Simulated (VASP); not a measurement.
Here is a VASP 6.6.1 calculation.

File INCAR:

```
PREC = Accurate
ENCUT = 520
EDIFF = 1E-6
ISMEAR = 0
SIGMA = 0.02
LREAL = False
LASPH = True
NELM = 60
ALGO = Fast
ISIF = 2
LWAVE = False
LCHARG = False
GGA = PE
```

File KPOINTS:

```
regular mesh
0
Gamma
  8 8 8
```

POSCAR

```
YSe
4.0326
    0.000000000000      0.707112036899      0.707112036899
    0.707112036899      0.000000000000      0.707112036899
    0.707112036899      0.707112036899      0.000000000000
Y Se
1 1
Direct
    0.5000000000      0.5000000000      0.5000000000
    0.0000000000      0.0000000000      0.0000000000
```

Potentials or basis: VASP PAW PBE potentials, release 54 (Y_sv, Se).

Command:

```console
$ cat potpaw_PBE.54/Y_sv/POTCAR potpaw_PBE.54/Se/POTCAR > POTCAR
$ mpirun -np 1 vasp_std > vasp.out
```

(1) What does it give for the pressure?

(2) What does it give for the band gap on the k mesh?

## Answers

(1) 3.1 GPa.

(2) none (metal or under the smearing width).

The PBE single point behind this (2 atoms in its input) took 18 s of wall time on one MPI rank of AMD EPYC 9R45 (Zen 5). The host was shared with other jobs.
